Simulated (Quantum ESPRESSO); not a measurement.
A calculation with Quantum ESPRESSO 7.5 of Te2Au (ASE script, structure from a POSCAR):

run.py

```python
import numpy as np
from ase.calculators.espresso import Espresso, EspressoProfile
from ase.io import read

atoms = read('POSCAR')

input_data = {
    'control': {'calculation': 'scf', 'prefix': 'pwscf', 'outdir': './tmp', 'tprnfor': True, 'tstress': True, 'disk_io': 'nowf'},
    'system': {'ecutwfc': 45.0, 'ecutrho': 360.0, 'nbnd': 18, 'occupations': 'smearing', 'smearing': 'fd', 'degauss': 0.00367493},
    'electrons': {'conv_thr': 6e-10, 'electron_maxstep': 120, 'mixing_beta': 0.5},
}
pseudopotentials = {'Au': 'au_pbesol_v1.uspp.F.UPF', 'Te': 'te_pbesol_v1.uspp.F.UPF'}
profile = EspressoProfile(command='mpirun -n 2 pw.x -nk 2', pseudo_dir='pseudo')
dft = Espresso(profile=profile, input_data=input_data, pseudopotentials=pseudopotentials, kpts=(7, 7, 5), koffset=(0, 0, 0))
atoms.calc = dft

print(f'energy {atoms.get_potential_energy():.8f} eV')
print('forces (eV/A)')
print(np.round(atoms.get_forces(), 6))
print('stress (eV/A^3, Voigt)')
print(np.round(atoms.get_stress(), 8))
print(f'Fermi level {dft.get_fermi_level():.4f} eV')
```

Contents of POSCAR:

```
Te2Au
1.0
    3.5973500000     -2.2073000000      0.0000000000
    3.5973500000      2.2073000000      0.0000000000
   -0.0033627501      0.0000000000      5.0702988849
Au Te
1 2
Direct
    0.0000000000      0.0000000000      0.0000000000
    0.3106500000      0.3106500000      0.7116700000
    0.6893500000      0.6893500000      0.2883300000
```

Potentials or basis: GBRV 1.5 PBEsol.

Command:

```sh
$ OMP_NUM_THREADS=1 python run.py
```

Problem. Write the same calculation in another form: native input, structure typed inline.

Solution. As run:

The input pw.in:

```
&CONTROL
  calculation = 'scf'
  prefix = 'pwscf'
  outdir = './tmp'
  pseudo_dir = './pseudo'
  tprnfor = .true.
  tstress = .true.
  disk_io = 'low'
/
&SYSTEM
  ibrav = 0
  celldm(1) = 8
  nat = 3
  ntyp = 2
  ecutwfc = 45
  ecutrho = 360
  nbnd = 18
  occupations = 'smearing'
  smearing = 'fd'
  degauss = 0.00367493
/
&ELECTRONS
  conv_thr = 6d-10
  electron_maxstep = 120
  mixing_beta = 0.5
/
ATOMIC_SPECIES
Au   196.9666 au_pbesol_v1.uspp.F.UPF
Te   127.6000 te_pbesol_v1.uspp.F.UPF
CELL_PARAMETERS alat
  0.8497507843028  -0.5213990593608   0.0000000000000
  0.8497507843028   0.5213990593608   0.0000000000000
 -0.0007943345893   0.0000000000000   1.1976845328071
ATOMIC_POSITIONS crystal
Au     0.0000000000    0.0000000000    0.0000000000
Te     0.3106500000    0.3106500000    0.7116700000
Te     0.6893500000    0.6893500000    0.2883300000
K_POINTS automatic
7 7 5 0 0 0
```

pp_density.in

```
&INPUTPP
  prefix = 'pwscf'
  outdir = './tmp'
  filplot = 'density.dat'
  plot_num = 0
/
&PLOT
  nfile = 1
  filepp(1) = 'density.dat'
  iflag = 3
  output_format = 6
  fileout = 'density.cube'
/
```

The input pp_potential.in:

```
&INPUTPP
  prefix = 'pwscf'
  outdir = './tmp'
  filplot = 'potential.dat'
  plot_num = 11
/
&PLOT
  nfile = 1
  filepp(1) = 'potential.dat'
  iflag = 3
  output_format = 6
  fileout = 'potential.cube'
/
```

Potentials or basis: GBRV 1.5 PBEsol.

The run is started by

```bash
$ OMP_NUM_THREADS=1 mpirun -n 2 pw.x -nk 2 -in pw.in > pw.out
$ OMP_NUM_THREADS=1 mpirun -n 1 pp.x -in pp_density.in > pp_density.out
$ OMP_NUM_THREADS=1 mpirun -n 1 pp.x -in pp_potential.in > pp_potential.out
```

Both were run:

|  | ASE script, structure from a POSCAR | native input, structure typed inline |
| --- | --- | --- |
| Pressure | -2.1 GPa | -2.1 GPa |
| Largest force | 0.254 eV/Å | 0.254 eV/Å |
| Band gap on the k mesh | none (metal or under the smearing width) | none (metal or under the smearing width) |

Keys that steer only the numerical path or the files written may differ.

Time and hardware: of two timed runs behind this (PBEsol single point; inputs of 3 atoms), the shorter took 84 s of wall time and the longer 88 s, on 2 MPI ranks of Arm Neoverse N1. The hosts were shared with other jobs, which can slow a run.
